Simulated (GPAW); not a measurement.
Runs of GPAW 26.7.0 on Ge. Symmetry: P6_3/mmc, No. 194, hexagonal system. The conventional cell has a = 3.998 Å, b = 3.998 Å, c = 6.599 Å, α = 90.00°, β = 90.00°, γ = 120.00°. Around Ge (site symmetry 3m) lie 4 Ge at 2.45 to 2.47 Å. This isn't the form of Ge at room conditions, which is diamond.

| level | potentials or basis | gap on the mesh (eV) | pressure (GPa) | relaxed volume (Å³/atom) | largest force (eV/Å) |
| --- | --- | --- | --- | --- | --- |
| RPBE | the program's PAW data sets (release 1.2.1) made for this functional, pw | 0.23 | 0.0 | (a) | 0.01 |
| LDA | the program's PAW data sets (release 1.2.1) made for this functional, pw | none | 0.0 | 22.31 | - |
| PBE | GPAW PAW data sets (gpaw-data 1.2.1), pw | 0.25 | 0.0 | 24.00 | - |
| revPBE | the program's PAW data sets (release 1.2.1) made for this functional, pw | 0.24 | 0.0 | 24.49 | - |
| PBEsol | PAW data sets generated in the run's folder for this functional, pw | 0.16 | 0.0 | (b) | 0.01 |

Alike in all rows: task relaxation of cell and atoms; no spin polarisation; cell relaxed; k mesh 6 × 6 × 3; cutoff (eV) 600; smearing fermi-dirac 0.05 eV.

Task: Fill in the values left out.

Result: (a) 24.69; (b) 22.98.

Caveats: the real-space grid changes only in steps as the cell moves; an odd mesh through Γ misses points on the zone boundary, where band edges often lie (some runs).

A k mesh can miss the band edges, and the runs leave out spin-orbit coupling on Ge.

A gap of «none» marks a metal or a gap under the smearing width.

Wall time of the runs with 4 atoms in the input: LDA cell relaxation, 49 s; PBEsol cell relaxation, 53 s; PBE cell relaxation, 54 s; revPBE cell relaxation, 57 s; RPBE cell relaxation, 60 s. They ran on one thread of Arm Neoverse V2. This isn't a like-for-like benchmark. The hosts were shared, so the times are rough.
